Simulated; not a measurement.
# InP3: what a set of calculations says

Plane-wave DFT with scalar-relativistic PAW potentials. The crystal relaxes under PBE to R-3m with a = 7.523 Å, c = 10.182 Å, 20.80 Å³/atom. No spin polarisation.

```cif
data_structure
_symmetry_space_group_name_H-M 'R-3m:H'
_symmetry_Int_Tables_number 166
_cell_length_a 7.5234
_cell_length_b 7.5234
_cell_length_c 10.1821
_cell_angle_alpha 90.000
_cell_angle_beta 90.000
_cell_angle_gamma 120.000
_cell_volume 499.11
loop_
_atom_site_label
_atom_site_type_symbol
_atom_site_symmetry_multiplicity
_atom_site_Wyckoff_symbol
_atom_site_fract_x
_atom_site_fract_y
_atom_site_fract_z
_atom_site_occupancy
In1 In 6 c 0.33333 0.66667 0.93792 1
P1 P 18 h 0.51837 0.48163 0.27963 1
```

Each line comes from a run of its own, at the level named and at that level's relaxed cell.

- Compression. r2SCAN: B0 = 54 GPa, B' = 5.1.
- Elasticity. PBEsol: B = 60, G = 25, E = 66 GPa, ν = 0.32 (Hill); the softest strain has 15 GPa, and in a metal so soft a constant, and with it G and E, hangs on mesh and smearing.
- Surfaces. PBEsol: (101) InP3 0.50 J/m², work function 4.48 eV.
- Under pressure. r2SCAN: at 20 GPa the volume is 80.5 % of its rest value, relaxed within the start's symmetry (group found there: R-3m).

All values are for 0 K without zero-point motion.

Time and hardware: 19 of the runs behind this (inputs of 8 to 24 atoms) needed 14 s to 9 min of wall time each (median 33 s), on 2 to 4 threads of various Arm Neoverse and Intel Xeon processors. Of these: PBE cell relaxation (8 atoms), 19 s on 2 threads; PBEsol relaxation (24 atoms), 9 min on 2 threads. This isn't a like-for-like benchmark. The hosts were shared, and the program was a development build.
